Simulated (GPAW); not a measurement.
Wanted: an ASE script for a GPAW 26.7.0 run.

* Task: band structure
* Functional: r2SCAN
* Potentials or basis: GPAW PAW data sets (gpaw-data 1.2.1)
* Cutoff: 600 eV
* Basis: pw
* k mesh: 6 × 6 × 2
* Occupations: fermi-dirac, width 0.05 eV
* Spin: no spin polarisation
* Maxiter: 150
* Band path: GMKGALHA,LM,KH
* Band points: 60

The system is MoSeS.

```
Mo Se S
1.0
     3.25251    0.00000    0.00000
    -1.62626    2.81676    0.00000
     0.00000    0.00000   13.61727
Mo Se S
2 2 2
Direct
  0.00000 0.00000 0.74085
  0.00000 0.00000 0.25915
  0.33333 0.66667 0.13511
  0.66667 0.33333 0.86489
  0.66667 0.33333 0.62941
  0.33333 0.66667 0.37059
```

The cell comes from a database or a generator and needn't be the stable form of this composition.

The input as run:

run.py

```python
from ase import Atoms
from ase.dft.bandgap import bandgap
from ase.io import write
from ase.units import GPa
from gpaw import GPAW, PW

atoms = Atoms(['Mo', 'Mo', 'Se', 'Se', 'S', 'S'],
              cell=[[3.2525112014, 0.0, 0.0],
                    [-1.6262556007, 2.8167573265, 0.0],
                    [0.0, 0.0, 13.61727037]],
              scaled_positions=[[0.0, 0.0, 0.74085225],
                                [0.0, 0.0, 0.25914775],
                                [0.3333333333, 0.6666666667, 0.13511245],
                                [0.6666666667, 0.3333333333, 0.86488755],
                                [0.6666666667, 0.3333333333, 0.6294122],
                                [0.3333333333, 0.6666666667, 0.3705878]],
              pbc=True)

calc = GPAW(mode=PW(600),
            xc='MGGA_X_R2SCAN+MGGA_C_R2SCAN',
            kpts={'size': (6, 6, 2), 'gamma': True},
            occupations={'name': 'fermi-dirac', 'width': 0.05},
            nbands=46,
            convergence={'density': 1e-05, 'energy': 1e-05},
            maxiter=150,
            txt='gpaw.txt')
atoms.calc = calc
energy = atoms.get_potential_energy()
forces = atoms.get_forces()
stress = atoms.get_stress()
calc.write('gs.gpw')
write('result.traj', atoms)
print(f'Energy: {energy:.6f} eV')
print('Forces (eV/A):')
print(forces.round(4))
print('Stress (GPa):', (stress / GPa).round(3))
print('Fermi level:', round(calc.get_fermi_level(), 4), 'eV')
print(f'Gap: {bandgap(calc)[0]:.4f} eV, direct: {bandgap(calc, direct=True)[0]:.4f} eV')

path = atoms.cell.bandpath('GMKGALHA,LM,KH', npoints=60, eps=1e-4)
bs_calc = calc.fixed_density(kpts=path, symmetry='off', nbands=71,
                             convergence={'bands': 'CBM+6.0', 'eigenstates': 1e-6}, txt='bands.txt')
bs = bs_calc.band_structure()
bs.write('bs.json')
print(f'Gap on the path: {bandgap(bs_calc)[0]:.4f} eV')
```

Potentials or basis: GPAW PAW data sets (gpaw-data 1.2.1), pw.

Command:

```sh
$ OMP_NUM_THREADS=1 python run.py
```

It gave:

* Pressure: 0.0 GPa
* Largest force: 0.033 eV/Å
* Band gap on the k mesh: 1.09 eV, indirect (least direct gap 1.62 eV)
* Band gap along the path: 1.09 eV, indirect (least direct gap 1.62 eV)

Caveat: the PAW data sets were made with another functional, which shifts forces and pressure a little.

Wall time 7.7 min on 1 thread of Arm Neoverse V2, on a shared host, peak memory 0.81 GiB.
